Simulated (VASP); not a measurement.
Cs:

```
Cs
1.0
     0.00000    3.94834    3.94834
     3.94834    0.00000    3.94834
     3.94834    3.94834    0.00000
Cs
1
Direct
  0.00000 0.00000 0.00000
```

This isn't the form of Cs at room conditions, which is bcc.

* Program: VASP 6.6.1
* Task: single point
* Functional: PBE
* Potentials or basis: VASP PAW PBE potentials, release 64 (Cs_sv)
* Cutoff: 520 eV
* k mesh: 6 × 6 × 6
* Occupations: fermi-dirac, width 0.05 eV
* Spin: no spin polarisation

On this cell: pressure -0.1 GPa; band gap on the k mesh none (metal or under the smearing width).

The same run follows on a disturbed copy (cell strained at random at fixed volume):

```
Cs
1.0
    -0.08302    3.90916    3.94833
     3.89277   -0.06126    3.92656
     3.90271    3.89733   -0.07120
Cs
1
Direct
  0.00376 0.01010 0.99593
```

What changes?

The energy (extrapolated to zero smearing) moves by +0.4 meV/atom; pressure -0.1 GPa; band gap on the k mesh none (metal or under the smearing width).

Run times: of two timed runs behind this (PBE single point), the shorter took 20 s of wall time and the longer 81 s, on one MPI rank of Intel Xeon 6975P-C (Granite Rapids). Launch command: `mpirun -np 1 vasp_std > vasp.out`. The hosts were shared, so the times are rough.
